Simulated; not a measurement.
**NbIr$_{3}$, one cell by several methods**

```
Nb Ir
1.0
     3.89000    0.00000    0.00000
     0.00000    3.89000    0.00000
     0.00000    0.00000    3.89000
Nb Ir
1 3
Direct
  0.00000 0.00000 0.00000
  0.00000 0.50000 0.50000
  0.50000 0.00000 0.50000
  0.50000 0.50000 0.00000
```

Atom numbers follow the list: Nb1, Ir2, Ir3, Ir4.

The geometry is COD entry 1538111, unchecked; take it as a test cell.

Spin–orbit coupling is left out, though it moves levels of the heavy atoms by tenths of an eV or more.

Methods: DFT, PBE, PAW with the program's default frozen-core files, scalar-relativistic; DFT, PBE, all-electron LAPW, scalar-relativistic.

For PAW: a Γ-centred 9×9×9 k mesh, Fermi–Dirac smearing of 0.03 eV, cutoff 420 eV, no spin polarisation. LAPW targets a basis error of 1 meV/atom. The runs share mesh, smearing and spin set-up. Plane-wave (PAW) pressures include the program's estimate of the Pulay term.

Stress and pressure are positive in compression.

Levels count from the Fermi level.

PAW results:

| quantity | PAW |
| --- | --- |
| pressure (GPa) | 8.00 |
| highest filled level at M (eV) | -1.022 |
| lowest empty level at M (eV) | 0.880 |
| highest filled level at X (eV) | -1.499 |
| lowest empty level at X (eV) | 0.038 |
| highest filled level at R (eV) | -0.452 |
| lowest empty level at R (eV) | 0.333 |

(1) What does all-electron LAPW give for the same quantities?

## Answers

(1) 
```
                      quantity    LAPW
                pressure (GPa)    7.98
highest filled level at M (eV)  -1.021
  lowest empty level at M (eV)   0.882
highest filled level at X (eV)  -1.498
  lowest empty level at X (eV)   0.037
highest filled level at R (eV)  -0.453
  lowest empty level at R (eV)   0.332
```

Time and hardware: of two timed runs behind this (inputs of 4 atoms), the shorter took 33 s of wall time and the longer 2.8 min, on one thread of Arm Neoverse V1. Launch command: `dft run input.yaml --threads 1 --pin off --max-ram 3072MiB --backend cpu --events-out ev --progress --plain --runs-dir out`. The hosts were shared, so the times are rough. The program was a development build.
